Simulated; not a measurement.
Frozen normal mode in SiO$_{2}$

All numbers below come from DFT r2SCAN, scalar-relativistic, plane waves, PAW. Settings: plane waves to 500 eV, k-mesh 6×6×4 (Γ-centred), Gaussian smearing 0.05 eV. No spin polarisation. Energies are free energies at this smearing, counted from the undisturbed cell; pressure is positive in compression.

The starting cell (relaxed at this level; this form isn't the usual structure):

```xyz
9
Lattice="5.0597 0.0000 0.0000 -2.5298 4.3818 0.0000 0.0000 0.0000 5.5411" Properties=species:S:1:pos:R:3 pbc="T T T"
Si   -1.2649    2.1909    1.8470
Si    1.2649    2.1909    3.6941
Si    2.5298    0.0000    0.0000
O     0.9493    3.4693    4.6176
O     2.5298    2.5568    2.7705
O     3.4792    0.9125    0.9235
O     1.5805    0.9125    4.6176
O     0.0000    1.8250    2.7705
O    -0.9493    3.4693    0.9235
```

A zone-centre mode of this cell is frozen in: each atom moves by x times its row below, so x is the largest displacement.
```
atom ux uy uz
 Si1   0.000   0.000   0.701
 Si2   0.000   0.000   0.701
 Si3   0.000   0.000   0.701
  O4  -0.394   0.683  -0.615
  O5  -0.788   0.000  -0.615
  O6   0.394   0.683  -0.615
  O7   0.394  -0.683  -0.615
  O8   0.788   0.000  -0.615
  O9  -0.394  -0.683  -0.615
```

```tsv
x (Å)	ΔE (meV/cell)	force along the mode (eV/Å)	pressure (GPa)	gap on the mesh (eV)
-0.1200	656.3	11.12	-1.3	5.96
-0.0600	162.0	?	?	6.21
0.0000	0.0	0.00	0.0	6.30
0.0150	10.1	-1.34	-0.1	6.29
0.0300	40.4	-2.69	-0.1	6.28
0.0450	90.9	-4.05	-0.2	6.25
0.0750	253.7	-6.81	-0.6	6.17
0.0900	?	-8.22	-0.8	?
0.1050	500.5	-9.66	-1.0	6.04
```

By symmetry 0.1200 repeats -0.1200, -0.0900 repeats 0.0900, 0.0600 repeats -0.0600, -0.0300 repeats 0.0300 in energy; the slope of the energy along the path changes sign there.

Question: Give the withheld values.

Answer: force along the mode (eV/Å) at x (Å) = -0.0600: 5.42; pressure (GPa) at x (Å) = -0.0600: -0.4; ΔE (meV/cell) at x (Å) = 0.0900: 366.5; gap on the mesh (eV) at x (Å) = 0.0900: 6.11.

Time and hardware: 9 of the runs behind this (r2SCAN single point; inputs of 9 atoms) took 4.7 to 6.9 s of wall time each (median 5.3 s), on 2 threads of Intel Xeon 6975P-C (Granite Rapids). Launch command: `dft run input.yaml --threads 2 --pin off --max-ram 5120MiB --backend cpu --events-out ev --progress --plain --runs-dir out`. The hosts were shared, so the times are rough. The program was a development build.
